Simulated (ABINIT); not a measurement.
## GaP in ABINIT: convergence with cutoff

Crystal: GaP.

```
Ga P
1.0
     0.00000    2.72525    2.72525
     2.72525    0.00000    2.72525
     2.72525    2.72525    0.00000
Ga P
1 1
Direct
  0.99861 0.98428 0.01741
  0.74762 0.74713 0.75281
```

The cell isn't the ideal one: atoms moved at random, drawn with an rms of 0.05 Å.

| Quantity | Value |
| --- | --- |
| Program | ABINIT 10.8.3 (patched build) |
| Task | single point |
| Functional | PBE |
| Potentials or basis | HGH LDA |
| Cutoff | 259 eV |
| k mesh | 8 × 8 × 8 |
| Occupations | cold (ABINIT), width 0.1 eV |
| Spin | no spin polarisation |

These are the settings of the first run; the series varies cutoff, with any setting tied to it.

Hardware: 1 thread of Arm Neoverse V1 (shared host).

```csv
cutoff,energy less the tightest run (meV/atom),largest force (eV/Å),gap on the mesh (eV),SCF cycles,CPU time (s),peak memory (GiB)
9.5 Ha,245.16,0.495,1.518,9,24,0.07
12 Ha,104.92,0.491,1.484,9,27,0.07
14.5 Ha,47.67,0.495,1.481,10,42,0.08
17 Ha,23.74,0.494,1.483,10,57,0.09
20.5 Ha,10.64,0.493,1.485,10,64,0.1
24 Ha,5.14,0.493,1.485,10,100,0.11
27.5 Ha,2.41,0.493,1.485,10,110,0.12
32.5 Ha,0.70,0.493,1.485,10,140,0.14
38.5 Ha,0.00,0.493,1.485,10,210,0.18
```

Against the tightest run, the energy stays within 1 meV/atom from 32.5 Ha on; the largest force stays within 0.005 eV/Å from 9.5 Ha on; the gap on the mesh stays within 0.01 eV from 12 Ha on. The tightest run that finished is the yardstick and may itself not be fully converged.

Caveat, for the tightest run too: the potentials were made for another functional, which shifts forces and pressure; HGH potentials are hard and often keep d shells in the core, so these values are rough.
